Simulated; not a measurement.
Ca$_{4}$Bi$_{2}$O (I4/mmm), zone-centre modes

All numbers below come from an electronic-structure code, DFT PBE, scalar-relativistic, plane waves, PAW. Settings: plane waves to 420 eV, k-mesh 8×8×8 (Γ-centred), Gaussian smearing 0.05 eV. Spin–orbit coupling is left out, which can shift energies with elements as heavy as these. No spin polarisation.

The undisturbed cell (relaxed at this level; it needn't be the usual structure):

```xyz
7
Lattice="-2.3810 2.3810 8.3108 2.3810 -2.3810 8.3108 2.3810 2.3810 -8.3108" Properties=species:S:1:pos:R:3 pbc="T T T"
Ca    0.0000    0.0000    5.6045
Ca    0.0000    2.3810    0.0000
Ca    0.0000    0.0000   11.0172
Ca    2.3810    0.0000    0.0000
Bi    0.0000    0.0000    2.3429
Bi    0.0000    0.0000   14.2787
O     0.0000    0.0000    8.3108
```

Harmonic modes by finite displacements of 0.02 Å, without the LO–TO term.

**Question.** At this geometry, is the structure stable against these modes?

**Answer.** Yes: no mode is imaginary beyond 10 cm⁻¹, and only the three translations lie near zero.

**Question.** List the wavenumbers in cm⁻¹.

**Answer.** 0, 0, 0, 35, 58, 58, 86, 114, 114, 134, 138, 138, 139, 139, 148, 153, 233, 233, 285, 292, 292.

Cost: 1 run of about 5.7 core-minutes, on Intel Xeon 6975P-C (Granite Rapids) (shared hosts).